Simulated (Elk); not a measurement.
# Ta (Im-3m) in Elk: equation of state, part 2 of 2

Elk 11.2.3 (patched build). The steps go on from the part before.

## (3) Equation of state, PBEsol, 17.29 Å³/atom (volume scaled by 0.96)

elk.in reads:

```
tasks
  0

xctype
  22

rgkmax
  10.0

gmaxvr
  20.0

lmaxapw
  10

lmaxo
  8

nrmtscf
  1.5

nxlo
  2

lorbcnd
  .true.

nempty
  8

epspot
  1e-06

epsengy
  1e-05

maxscl
  120

stype
  3

swidth
  0.001837466

tforce
  .true.

sppath
  './'

avec
  -3.07829331278 3.07829331278 3.07829331278
  3.07829331278 -3.07829331278 3.07829331278
  3.07829331278 3.07829331278 -3.07829331278

atoms
  1
  'Ta.in'
  1
  0.0000000000 0.0000000000 0.0000000000   0.000 0.000 0.000

ngridk
  11 11 11
```

Ta.in reads:

```
 'Ta'                                       : spsymb
 'tantalum'                                 : spname
  -73.0000                                  : spzn
   329847.8435                              : spmass
  0.234082E-06    2.5300    44.8877    700    : rminsp, rmt, rmaxsp, nrmt
  21                                        : nstsp
   1   0   1   2.00000  T                   : nsp, lsp, ksp, occsp, spcore
   2   0   1   2.00000  T
   2   1   1   2.00000  T
   2   1   2   4.00000  T
   3   0   1   2.00000  T
   3   1   1   2.00000  T
   3   1   2   4.00000  T
   3   2   2   4.00000  T
   3   2   3   6.00000  T
   4   0   1   2.00000  T
   4   1   1   2.00000  T
   4   1   2   4.00000  T
   4   2   2   4.00000  T
   4   2   3   6.00000  T
   4   3   3   6.00000  F
   4   3   4   8.00000  F
   5   0   1   2.00000  F
   5   1   1   2.00000  F
   5   1   2   4.00000  F
   5   2   2   3.00000  F
   6   0   1   2.00000  F
   1                                        : apword
    0.1500   0  F                           : apwe0, apwdm, apwve
   0                                        : nlx
   7                                        : nlorb
   0   2                                    : lorbl, lorbord
    0.1500   0  F                           : lorbe0, lorbdm, lorbve
    0.1500   1  F
   1   2                                    : lorbl, lorbord
    0.1500   0  F                           : lorbe0, lorbdm, lorbve
    0.1500   1  F
   2   2                                    : lorbl, lorbord
    0.1500   0  F                           : lorbe0, lorbdm, lorbve
    0.1500   1  F
   3   2                                    : lorbl, lorbord
    0.1500   0  F                           : lorbe0, lorbdm, lorbve
    0.1500   1  F
   3   2                                    : lorbl, lorbord
    0.1500   0  F                           : lorbe0, lorbdm, lorbve
   -0.8655   0  T
   0   2                                    : lorbl, lorbord
    0.1500   0  F                           : lorbe0, lorbdm, lorbve
   -2.6690   0  T
   1   2                                    : lorbl, lorbord
    0.1500   0  F                           : lorbe0, lorbdm, lorbve
   -1.3498   0  T
```

Potentials or basis: APW+lo converged.

The run is started by

```sh
$ OMP_NUM_THREADS=2 elk
```

Wall time 16 s (2 threads of Arm Neoverse V2, shared host); peak memory 0.09 GiB.

Results (log left out):

* Free energy: -425082.0940 eV
* Band gap on the k mesh: none (metal or under the smearing width)
* Density of states at the Fermi level: 0.64 states/eV per cell

## (4) Equation of state, PBEsol, 17.65 Å³/atom (volume scaled by 0.98)

elk.in: that of step 3 with these lines changed.

```diff
@@ -52,5 +52,5 @@
 avec
-  -3.07829331278 3.07829331278 3.07829331278
-  3.07829331278 -3.07829331278 3.07829331278
-  3.07829331278 3.07829331278 -3.07829331278
+  -3.09952359286 3.09952359286 3.09952359286
+  3.09952359286 -3.09952359286 3.09952359286
+  3.09952359286 3.09952359286 -3.09952359286
```

Ta.in is that of step 3.

Potentials or basis: APW+lo converged.

The run is started by

```sh
$ OMP_NUM_THREADS=2 elk
```

INFO.OUT:

```text
┌─────────────────────────┐
│ Elk code version 11.2.3 │
└─────────────────────────┘

All units are atomic (Hartree, Bohr, etc.)

┌─────────────────────────────────────────────────┐
│ Ground-state run starting from atomic densities │
└─────────────────────────────────────────────────┘

Lattice vectors :
  -3.099523593       3.099523593       3.099523593
   3.099523593      -3.099523593       3.099523593
   3.099523593       3.099523593      -3.099523593

Reciprocal lattice vectors :
  0.3874582937E-16   1.013572751       1.013572751
   1.013572751      0.3874582937E-16   1.013572751
   1.013572751       1.013572751      0.3874582937E-16

Unit cell volume      :    119.1090692
Brillouin zone volume :    2.082546822

Muffin-tin inner radius fraction :   0.1000000000E-01

Nuclei treated as point charges

Species : 1 (Ta)
 parameters loaded from : Ta.in
 name : tantalum
 nuclear charge    :   -73.00000000
 electronic charge :    73.00000000
 atomic mass :    329847.8435
 muffin-tin radius :    2.530000000
 number of radial points in muffin-tin :   1049
 inner part over the whole radius :   0.9954742359E-02
 number on inner part of muffin-tin    :    758
 approximate nuclear radius :   0.1005189763E-03
 number of mesh points to nuclear radius :    409
[... 165 lines left out ...]
 electron kinetic            :      17535.207364618
 core electron kinetic       :      16946.065579957
 Coulomb                     :     -32843.732349963
 Coulomb potential           :     -26670.276774706
 nuclear-nuclear             :     -1564.2303140639
 electron-nuclear            :     -35920.996416131
 Madelung                    :     -19508.593962610
 xc potential                :     -412.15799384641
 exchange                    :     -307.99887784561
 correlation                 :     -4.9548562375306
 electron entropic           :    -0.25759082669337E-03
 total energy                :     -15621.478977019
[... 9 lines left out ...]
Charges :
 core                        :    46.00000000
 valence                     :    27.00000000
 interstitial                :    1.969951179
 muffin-tins (core leakage)
  species : 1 (Ta)
   atom 1                    :    71.03004882     (  0.3966282449E-06)
 total in muffin-tins        :    71.03004882
 total calculated charge     :    73.00008253
 total charge                :    73.00000000
 error                       :   0.8253111429E-04

RMS change in Kohn-Sham potential (target) :   0.9829006199E-08 (  0.1000000000E-05)
Absolute change in total energy (target)   :   0.9025077816E-05 (  0.1000000000E-04)

Convergence targets achieved

┌──────────────────┐
│ Loop number : 17 │
└──────────────────┘

Energies :
 Fermi                       :     0.48407797645732
 sum of occupied eigenvalues :     -9547.2274042462
 electron kinetic            :      17535.207364289
 core electron kinetic       :      16946.065579681
 Coulomb                     :     -32843.732349931
 Coulomb potential           :     -26670.276774612
 nuclear-nuclear             :     -1564.2303140639
 electron-nuclear            :     -35920.996416184
 Madelung                    :     -19508.593962625
 xc potential                :     -412.15799392297
 exchange                    :     -307.99887784667
 correlation                 :     -4.9548562374934
 electron entropic           :    -0.25759082466336E-03
 total energy                :     -15621.478977317
[... 9 lines left out ...]
Charges :
 core                        :    46.00000000
 valence                     :    27.00000000
 interstitial                :    1.969951173
 muffin-tins (core leakage)
  species : 1 (Ta)
   atom 1                    :    71.03004883     (  0.3966289697E-06)
 total in muffin-tins        :    71.03004883
 total calculated charge     :    73.00008253
 total charge                :    73.00000000
 error                       :   0.8253111274E-04

┌──────────────────────────────┐
│ Self-consistent loop stopped │
└──────────────────────────────┘

Wrote STATE.OUT

Warning : forces can be off the total's slope at a low rgkmax or by a GGA

Forces :
 species :    1 (Ta)
  atom :    1
   Hellmann-Feynman          :     0.00000000   -0.00000000   -0.00000000
   IBS                       :     0.00000000    0.00000000    0.00000000
   total force               :     0.00000000    0.00000000    0.00000000
   total magnitude           :     0.00000000
```

stdout:

```text
┌─────────────────────────────────┐
│ Elk code version 11.2.3 started │
└─────────────────────────────────┘

Info(readinput): the functional depends on the density's gradient
 twice the muffin-tin radial points are taken where nrmtscf is not given

┌──────────────────┐
│ Current task : 0 │
└──────────────────┘

┌──────────────────┐
│ Elk code stopped │
└──────────────────┘
```

EQATOMS.OUT:

```text
Species :    1 (Ta)
 atom    1 is equivalent to atom(s)
   1
```

Wall time 16 s (2 threads of Arm Neoverse V2, shared host); peak memory 0.09 GiB.

What came out:

```yaml
Free_energy: -425082.0982 eV
Band_gap_on_the_k_mesh: none (metal or under the smearing width)
Density_of_states_at_the_Fermi_level: 0.71 states/eV per cell
```

## (5) Equation of state, PBEsol, 18.37 Å³/atom (volume scaled by 1.02)

elk.in: that of step 4 with these lines changed.

```diff
@@ -52,5 +52,5 @@
 avec
-  -3.09952359286 3.09952359286 3.09952359286
-  3.09952359286 -3.09952359286 3.09952359286
-  3.09952359286 3.09952359286 -3.09952359286
+  -3.14113290133 3.14113290133 3.14113290133
+  3.14113290133 -3.14113290133 3.14113290133
+  3.14113290133 3.14113290133 -3.14113290133
```

Ta.in is that of step 4.

The run is started by

```sh
$ OMP_NUM_THREADS=2 elk
```

Run time: 17 s. Hardware: 2 threads of Arm Neoverse V2, shared host; peak memory 0.09 GiB.

Results (log left out):

| Quantity | Value |
| --- | --- |
| Free energy | -425082.0787 eV |
| Band gap on the k mesh | none (metal or under the smearing width) |
| Density of states at the Fermi level | 1.03 states/eV per cell |

## (6) Equation of state, PBEsol, 18.73 Å³/atom (volume scaled by 1.04)

elk.in: that of step 5 with these lines changed.

```diff
@@ -52,5 +52,5 @@
 avec
-  -3.14113290133 3.14113290133 3.14113290133
-  3.14113290133 -3.14113290133 3.14113290133
-  3.14113290133 3.14113290133 -3.14113290133
+  -3.16153043977 3.16153043977 3.16153043977
+  3.16153043977 -3.16153043977 3.16153043977
+  3.16153043977 3.16153043977 -3.16153043977
```

Ta.in is that of step 5.

Potentials or basis: APW+lo converged.

The run is started by

```sh
$ OMP_NUM_THREADS=2 elk
```

Run time: 17 s. Hardware: 2 threads of Arm Neoverse V2, shared host; peak memory 0.09 GiB.

The run converged. Its results:

```
Free energy                          : -425082.0570 eV
Band gap on the k mesh               : none (metal or under the smearing width)
Density of states at the Fermi level : 1.19 states/eV per cell
```

## (7) Equation of state, PBEsol, 19.09 Å³/atom (volume scaled by 1.06)

elk.in: that of step 6 with these lines changed.

```diff
@@ -52,5 +52,5 @@
 avec
-  -3.16153043977 3.16153043977 3.16153043977
-  3.16153043977 -3.16153043977 3.16153043977
-  3.16153043977 3.16153043977 -3.16153043977
+  -3.18166811932 3.18166811932 3.18166811932
+  3.18166811932 -3.18166811932 3.18166811932
+  3.18166811932 3.18166811932 -3.18166811932
```

Ta.in is that of step 6.

The run is started by

```sh
$ OMP_NUM_THREADS=2 elk
```

Wall time 17 s (2 threads of Arm Neoverse V2, shared host); peak memory 0.1 GiB.

The run converged. Its results:

| Item | Value |
| --- | --- |
| Free energy | -425082.0282 eV |
| Band gap on the k mesh | none (metal or under the smearing width) |
| Density of states at the Fermi level | 1.33 states/eV per cell |

## (8) Equation of state, PBEsol

No new run: the results of the series are fitted here.

Results:

```yaml
Equilibrium_volume: 17.62 Å³/atom
Bulk_modulus: 212 GPa
Pressure_derivative_of_the_bulk_modulus: 4.4
```

Energy against volume, from the lowest point:
```
volume (Å³/atom)  energy (meV/atom)
          16.930              19.24
          17.290               4.19
          17.650               0.00
          18.010               5.44
          18.371              19.49
          18.731              41.21
          19.091              70.03
```

## (9) Against experiment

Step 8. A measured bulk modulus of Ta is 194 GPa (quoted in “Pressure effects on the electronic structure and superconductivity of (TaNb)0.67(HfZrTi)0.33 high entropy alloy”, 2019, arxiv:1910.08312); the calculated 212 GPa misses it by +9.0 %. The fit is for a static lattice scaled at fixed shape and fixed fractional positions.
